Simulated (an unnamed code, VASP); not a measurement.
**Two plane-wave programs on MgSn**

```
Mg Sn
1.0
     0.00000    3.07467    3.07467
     3.07467    0.00000    3.07467
     3.07467    3.07467    0.00000
Mg Sn
1 1
Cartesian
  0.0000 0.0000 0.0000
  3.0747 3.0747 3.0747
```

The cell comes from a database or a generator and needn't be the stable form of this composition.

Alike in both runs: task single point; functional PBE; dispersion D4; k mesh 7 × 7 × 7; no spin polarisation.

```csv
,VASP,unnamed code
version,VASP 6.6.1,unnamed code
potentials or method,"VASP PAW PBE potentials, release 64 (Mg, Sn_d)","plane waves, norm-conserving potentials"
plane-wave cutoff (eV),520,1143
occupations,"methfessel-paxton of order 1, width 0.01 eV","cold, width 0.01 eV"
valence electrons in the cell,16,24
```

VASP gave:

* pressure (GPa): -4.0
* dispersion energy (meV/atom): -247.3

Question: Which values does the unnamed code return?

Answer: Pressure (GPa): -4.0; dispersion energy (meV/atom): -247.4.

The two sets of potentials don't hold the same shells in valence.

Caveats: pairwise dispersion overbinds metals, which lowers pressure and volume.
